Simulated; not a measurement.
## HgTe (Fm-3m), a sublattice moved along a line

Level of theory: DFT PBEsol, scalar-relativistic, plane waves, PAW. Cutoff 420 eV, Γ-centred 18×18×18 k-points, Gaussian smearing of 0.15 eV. Spin–orbit coupling is left out, which can shift energies with elements as heavy as these. No spin polarisation. Energies are free energies at this smearing, counted from the undisturbed cell; pressure is positive in compression.

Zero of the scan (relaxed at this level; this rock-salt form isn't the usual structure):

```
Hg Te
1.0
     0.00000    3.00315    3.00315
     3.00315    0.00000    3.00315
     3.00315    3.00315    0.00000
Hg Te
1 1
Direct
  0.00000 0.00000 0.00000
  0.50000 0.50000 0.50000
```

Every Te atom is moved by x along the Cartesian unit vector (0.577, 0.577, 0.577); the cell and all other atoms stay fixed. The cell is metallic on the mesh throughout.

```csv
x (Å),ΔE (meV/cell)
-0.3000,100.0
-0.1500,26.1
0.0000,0.0
0.2250,57.6
```

Problem. Predict the pressure (GPa) at each point.

Solution.
```tsv
x (Å)	pressure (GPa)
-0.3000	1.7
-0.1500	0.4
0.0000	0.0
0.2250	1.0
```

Cost: 4 runs of about 2 core-minutes in all, on Intel Xeon Platinum 8375C (Ice Lake) (shared hosts).